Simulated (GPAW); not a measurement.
Runs of GPAW 26.7.0 on Zn. It takes space group P6_3/mmc (No. 194, hexagonal). Conventional cell: a = 2.670 Å, b = 2.670 Å, c = 4.966 Å, α = 90.00°, β = 90.00°, γ = 120.00°. Zn (site symmetry -6m2) has 12 Zn at 2.67 to 2.92 Å as nearest neighbours. 

| task | level | potentials or basis | cell | optimizer | fmax | max steps | band path | band points | gap on the mesh (eV) | pressure (GPa) | relaxed volume (Å³/atom) |
| --- | --- | --- | --- | --- | --- | --- | --- | --- | --- | --- | --- |
| relaxation of cell and atoms | RPBE+D4 | the program's PAW data sets (release 1.2.1) made for this functional, pw | relaxed | BFGS | 0.02 eV/Å | 40 | - | - | none | 0.0 | 14.23 |
| relaxation of cell and atoms | AM05+D4 | PAW data sets generated in the run's folder for this functional, pw | relaxed | BFGS | 0.02 eV/Å | 100 | - | - | none | 0.0 | (b) |
| band structure | LDA | PAW data sets generated in the run's folder for this functional, pw | as given | - | - | - | GMKGALHA,LM,KH | 80 | - | -9.3 | - |
| relaxation of cell and atoms | revPBE+D3(BJ) | the program's PAW data sets (release 1.2.1) made for this functional, pw | relaxed | BFGS | 0.02 eV/Å | 100 | - | - | none | -0.2 | 13.71 |
| relaxation of cell and atoms | rSCAN | GPAW PAW data sets (gpaw-data 1.2.1), pw | relaxed | BFGS | 0.02 eV/Å | 100 | - | - | none | -0.1 | 14.09 |
| relaxation of cell and atoms | PBEsol+D3 | PAW data sets generated in the run's folder for this functional, pw | relaxed | BFGS | 0.05 eV/Å | 40 | - | - | none | 0.0 | 13.37 |
| relaxation of cell and atoms | revPBE | the program's PAW data sets (release 1.2.1) made for this functional, pw | relaxed | FIRE | 0.02 eV/Å | 60 | - | - | none | -0.2 | (a) |
| band structure | PBEsol | PAW data sets generated in the run's folder for this functional, pw | as given | - | - | - | GMKGALHA,LM,KH | 100 | - | (c) | - |

Alike in all rows: no spin polarisation; k mesh 8 × 8 × 4; cutoff (eV) 600; smearing fermi-dirac 0.05 eV.

Problem. Fill in the values left out.

Solution. (a) 15.31; (b) 13.58; (c) -5.7.

Caveats: the real-space grid changes only in steps as the cell moves (some runs); pairwise dispersion overbinds metals, which lowers pressure and volume (some runs); the volume moved by -11 % from the deposited cell, more than functionals usually miss (some runs); the PAW data sets were made with another functional, which shifts forces and pressure a little (some runs); the volume moved by -13 % from the deposited cell, more than functionals usually miss (some runs).

A gap of «none» marks a metal or a gap under the smearing width.

Runs at the PBE level aren't shown here.

Time and hardware: 8 timed runs behind this (inputs of 2 atoms) took 35 s to 11 min of wall time each (median 1.9 min), on one thread of Arm Neoverse V1 or Arm Neoverse V2. Of these: LDA band structure, 35 s; PBEsol band structure, 36 s; RPBE+D4 cell relaxation, 1.8 min; revPBE+D3(BJ) cell relaxation, 2.1 min; revPBE cell relaxation, 3.5 min; rSCAN cell relaxation, 11 min. Each time covers all that its run computed. The hosts were shared with other jobs.
